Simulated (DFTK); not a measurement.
# Na2S (Fm-3m) in DFTK: reference runs

How does Na2S come out in PBEsol? The cell is run as given and disturbed.

Everything below comes from runs of DFTK 0.8.2. Logs are shortened: lines on timing, memory, paths and dates and some standing lists are left out, and cuts for length are marked.

### Step 1. The structure

The structure is cubic, space group Fm-3m (No. 225). Conventional cell: a = 6.547 Å, b = 6.547 Å, c = 6.547 Å, α = 90.00°, β = 90.00°, γ = 90.00°. Around S (site symmetry m-3m) lie 8 Na at 2.83 Å. Na (site symmetry -43m) is surrounded by 4 S at 2.83 Å.

### Step 2. Single point, PBEsol (atoms moved at random, drawn with an rms of 0.05 Å)

Contents of run.jl:

```julia
using DFTK
using PseudoPotentialData
using Unitful, UnitfulAtomic
using LinearAlgebra, Printf
include("save.jl")
disable_threading()

# lattice vectors are the columns
lattice = austrip(1u"Å") * [           0.0         3.2735         3.2735;
                   3.2735            0.0         3.2735;
                   3.2735         3.2735            0.0]
symbols   = [:S, :Na, :Na]
positions = [[0.002451, -0.004176, -0.000457],
             [0.742865, 0.746761, 0.758816],
             [0.263686, 0.242064, 0.242393]]
pseudopotentials = PseudoFamily("dojo.nc.sr.pbesol.v0_4_1.standard.upf")
elements = Dict(s => ElementPsp(s, pseudopotentials) for s in unique(symbols))
atoms    = [elements[s] for s in symbols]

build_model(lattice, positions; symmetries=true) =
    model_DFT(lattice, atoms, positions;
              functionals=PBEsol(),
              temperature=austrip(0.05u"eV"),
              smearing=Smearing.FermiDirac(),
              symmetries)
Ecut  = 44.0  # hartree
kgrid = [7, 7, 7]
tol   = 1e-6
to_GPa = ustrip(uconvert(u"GPa", 1u"hartree/bohr^3"))

model = build_model(lattice, positions)
basis = PlaneWaveBasis(model; Ecut, kgrid)
display(basis)
scfres = self_consistent_field(basis;
                               tol,
                               nbandsalg=AdaptiveBands(model; n_bands_converge=17))
display(scfres.energies)
@printf "Fermi level: %.6f eV\n" ustrip(auconvert(u"eV", something(scfres.εF, NaN)))
forces = compute_forces_cart(scfres)
println("Forces (eV/Å)")
for (s, f) in zip(symbols, forces)
    @printf "%-3s %12.6f %12.6f %12.6f\n" s ustrip.(auconvert.(u"eV/Å", f))...
end
stress = compute_stresses_cart(scfres)
println("Stress (GPa)")
display(round.(stress * to_GPa; digits=4))
println("Levels at the first k-point (eV): ", round.(ustrip.(auconvert.(u"eV", scfres.eigenvalues[1][1:scfres.n_bands_converge])); digits=4))
save_scf!(scfres; forces, stress)
```

Potentials or basis: dojo.nc.sr.pbesol.v0_4_1.standard.upf (PBEsol).

Command:

```bash
$ julia --threads=1 run.jl  # save.jl only writes the numbers to a file and isn't shown; printed stress counts tension as positive; times include loading and compiling
```

Standard output:

```text
PlaneWaveBasis discretization:

    Ecut                 : 44.0 Ha
    fft_size             : (60, 60, 60), 216000 total points
    kgrid                : MonkhorstPack([7, 7, 7])
    num.   red. kpoints  : 343
    num. irred. kpoints  : 343

    Discretized Model(gga_x_pbe_sol+gga_c_pbe_sol, 3D):
        lattice (in Bohr)    : [0         , 6.18602   , 6.18602   ]
                               [6.18602   , 0         , 6.18602   ]
                               [6.18602   , 6.18602   , 0         ]
        unit cell volume     : 473.44 Bohr³

        atoms                : Na₂S
        pseudopot. family    : PseudoFamily("dojo.nc.sr.pbesol.v0_4_1.standard.upf")

        num. electrons       : 24
        spin polarization    : none
        temperature          : 0.0018375 Ha
        smearing             : DFTK.Smearing.FermiDirac()

        terms                : Kinetic()
                               AtomicLocal()
                               AtomicNonlocal()
                               Ewald(nothing)
                               PspCorrection()
                               Hartree()
                               Xc(gga_x_pbe_sol, gga_c_pbe_sol)
                               Entropy()
n     Energy            log10(ΔE)   log10(Δρ)   Diag   Δtime
---   ---------------   ---------   ---------   ----   ------
  1   -102.3516720134                   -0.78    4.1     140s
  2   -102.3980644068       -1.33       -1.28    2.3    89.5s
  3   -102.3987538093       -3.16       -1.74    2.5    89.0s
  4   -102.3988208675       -4.17       -2.18    1.8    84.8s
  5   -102.3988294129       -5.07       -2.83    1.7    71.9s
  6   -102.3988300787       -6.18       -2.99    3.1     102s
  7   -102.3988302968       -6.66       -3.99    1.1    68.4s
  8   -102.3988303035       -8.17       -4.03    3.4     109s
  9   -102.3988303057       -8.65       -5.30    1.0    70.4s
 10   -102.3988303058      -10.21       -5.01    4.1     134s
 11   -102.3988303058      -10.56       -5.59    1.1    68.3s
 12   -102.3988303058      -11.65       -6.34    2.0    93.9s
Energy breakdown (in Ha):
    Kinetic             59.4948186
    AtomicLocal         -106.9221480
    AtomicNonlocal      -28.1410119
    Ewald               -50.8091854
    PspCorrection       1.3878099
    Hartree             39.3021237
    Xc                  -16.7112373
    Entropy             -0.0000000

    total               -102.398830305823
Fermi level: 1.501970 eV
Forces (eV/Å)
S      -0.004410     0.016389    -0.003178
Na     -0.096917     0.016584     0.079482
Na      0.101782    -0.032029    -0.074224
Stress (GPa)
3×3 StaticArraysCore.SMatrix{3, 3, Float64, 9} with indices SOneTo(3)×SOneTo(3):
 0.5264   0.1469   0.0443
 0.1469   0.5449  -0.1913
 0.0443  -0.1913   0.5345
Levels at the first k-point (eV): [-49.6983, -49.6861, -21.8275, -21.8266, -21.8217, -21.7731, -21.771, -21.7682, -9.8139, 0.2755, 0.3137, 0.3374, 2.6666, 7.9361, 7.9389, 7.9504, 9.5816]
```

Wall time 32 min (1 thread of Intel Xeon Platinum 8488C (Sapphire Rapids), shared host); peak memory 8.8 GiB.

Results:

- Free energy: -2786.4141 eV
- Pressure: -0.5 GPa
- Largest force: 0.130 eV/Å
- Band gap on the k mesh: 2.33 eV, direct

Forces on the atoms (eV/Å):
```
S   -0.004  0.016 -0.003
Na  -0.097  0.017  0.079
Na   0.102 -0.032 -0.074
```

### Step 3. Single point, PBEsol

run.jl, as its differences from that of step 2:

```diff
@@ -12,5 +12,5 @@
 symbols   = [:S, :Na, :Na]
-positions = [[0.002451, -0.004176, -0.000457],
-             [0.742865, 0.746761, 0.758816],
-             [0.263686, 0.242064, 0.242393]]
+positions = [[0.0, 0.0, 0.0],
+             [0.75, 0.75, 0.75],
+             [0.25, 0.25, 0.25]]
 pseudopotentials = PseudoFamily("dojo.nc.sr.pbesol.v0_4_1.standard.upf")
```

Potentials or basis: dojo.nc.sr.pbesol.v0_4_1.standard.upf (PBEsol).

Command:

```bash
$ julia --threads=1 run.jl  # save.jl only writes the numbers to a file and isn't shown; printed stress counts tension as positive; times include loading and compiling
```

Standard output:

```text
PlaneWaveBasis discretization:

    Ecut                 : 44.0 Ha
    fft_size             : (60, 60, 60), 216000 total points
    kgrid                : MonkhorstPack([7, 7, 7])
    num.   red. kpoints  : 343
    num. irred. kpoints  : 20

    Discretized Model(gga_x_pbe_sol+gga_c_pbe_sol, 3D):
        lattice (in Bohr)    : [0         , 6.18602   , 6.18602   ]
                               [6.18602   , 0         , 6.18602   ]
                               [6.18602   , 6.18602   , 0         ]
        unit cell volume     : 473.44 Bohr³

        atoms                : Na₂S
        pseudopot. family    : PseudoFamily("dojo.nc.sr.pbesol.v0_4_1.standard.upf")

        num. electrons       : 24
        spin polarization    : none
        temperature          : 0.0018375 Ha
        smearing             : DFTK.Smearing.FermiDirac()

        terms                : Kinetic()
                               AtomicLocal()
                               AtomicNonlocal()
                               Ewald(nothing)
                               PspCorrection()
                               Hartree()
                               Xc(gga_x_pbe_sol, gga_c_pbe_sol)
                               Entropy()
n     Energy            log10(ΔE)   log10(Δρ)   Diag   Δtime
---   ---------------   ---------   ---------   ----   ------
  1   -102.3520242836                   -0.78    4.8    11.2s
  2   -102.3982131395       -1.34       -1.28    2.2    7.03s
  3   -102.3989602059       -3.13       -1.73    2.7    6.38s
  4   -102.3990359841       -4.12       -2.14    1.7    6.51s
  5   -102.3990460046       -5.00       -2.76    1.5    5.19s
  6   -102.3990468417       -6.08       -2.88    2.7    7.38s
  7   -102.3990472143       -6.43       -4.09    1.1    5.02s
  8   -102.3990472224       -8.09       -3.97    3.9    8.44s
  9   -102.3990472254       -8.52       -4.76    1.2    5.00s
 10   -102.3990472255       -9.79       -4.84    2.3    7.25s
 11   -102.3990472256      -10.30       -5.30    1.0    4.92s
 12   -102.3990472256      -11.00       -5.81    2.0    7.20s
 13   -102.3990472256      -12.08       -6.39    1.4    5.32s
Energy breakdown (in Ha):
    Kinetic             59.4942842
    AtomicLocal         -106.8965450
    AtomicNonlocal      -28.1410793
    Ewald               -50.8225765
    PspCorrection       1.3878099
    Hartree             39.2901382
    Xc                  -16.7110789
    Entropy             -0.0000000

    total               -102.399047225610
Fermi level: 1.487813 eV
Forces (eV/Å)
S      -0.000000    -0.000000    -0.000000
Na      0.000000     0.000000     0.000000
Na     -0.000000    -0.000000    -0.000000
Stress (GPa)
3×3 StaticArraysCore.SMatrix{3, 3, Float64, 9} with indices SOneTo(3)×SOneTo(3):
  0.5603  -0.0     -0.0
 -0.0      0.5603  -0.0
 -0.0     -0.0      0.5603
Levels at the first k-point (eV): [-49.6959, -49.684, -21.8229, -21.8229, -21.8229, -21.7688, -21.7688, -21.7688, -9.8138, 0.3089, 0.3089, 0.3089, 2.6668, 7.9409, 7.9409, 7.9409, 9.5807]
```

Wall time 2.7 min (1 thread of Intel Xeon Platinum 8488C (Sapphire Rapids), shared host); peak memory 1.9 GiB.

What came out:

| Item | Value |
| --- | --- |
| Free energy | -2786.4200 eV |
| Pressure | -0.6 GPa |
| Band gap on the k mesh | 2.36 eV, direct |

Levels at points of the mesh, in eV from the valence-band top:
```tsv
k point	band 10	band 11	band 12	band 13	band 14	band 15
(0.00, 0.00, 0.00)	0.00	0.00	0.00	2.36	7.63	7.63
```

As with any semilocal functional, this PBEsol gap is likely too small.
